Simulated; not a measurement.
# Cs2ZrCl6: reading a single point

```yaml
crystal:
  lattice:
    - [0.00000, 5.19171, 5.19171]
    - [5.19171, 0.00000, 5.19171]
    - [5.19171, 5.19171, 0.00000]
  atoms:
    - { symbol: Zr, position: [0.00000, 0.00000, 0.00000] }
    - { symbol: Cs, position: [0.25000, 0.25000, 0.25000] }
    - { symbol: Cs, position: [0.75000, 0.75000, 0.75000] }
    - { symbol: Cl, position: [0.76500, 0.23500, 0.23500] }
    - { symbol: Cl, position: [0.23500, 0.76500, 0.23500] }
    - { symbol: Cl, position: [0.23500, 0.76500, 0.76500] }
    - { symbol: Cl, position: [0.76500, 0.23500, 0.76500] }
    - { symbol: Cl, position: [0.23500, 0.23500, 0.76500] }
    - { symbol: Cl, position: [0.76500, 0.76500, 0.23500] }
```

The numbers come from plane-wave PAW DFT: r2SCAN, no spin polarisation, 500 eV, 5×5×5 Γ-centred k points, cold occupations (width 0.1446 eV). Nothing was relaxed.

Forces: The largest is on Cl9 (and as large on other atoms): 0.50 eV/Å, components (0.00, 0.00, -0.50). It makes 180° with the line to a nearest neighbour, Zr1 at 2.44 Å, pointing away from it.
Stress: The pressure is 1.7 GPa (compression positive), so with the atoms held at these fractions the cell would first expand.
Charges: Bader charges in e: Cs +0.89, Zr +2.45, Cl -0.70. In the mean Zr gives up most and Cl takes most.
Electronic structure: The gap is 4.22 eV, indirect (the least direct gap found is 4.24 eV).
Formation energy: -2.32 eV an atom against the elements' usual phases (free molecules for gases, crystals otherwise, with no correction for O₂ or N₂), so it is bound against them; other compounds may still compete. Relaxing would lower it.

Origin: a database entry at a rescaled volume.

Cost: the run behind this (9 atoms in its input) needed 83 s on one thread (processor not recorded). The program was a development build.
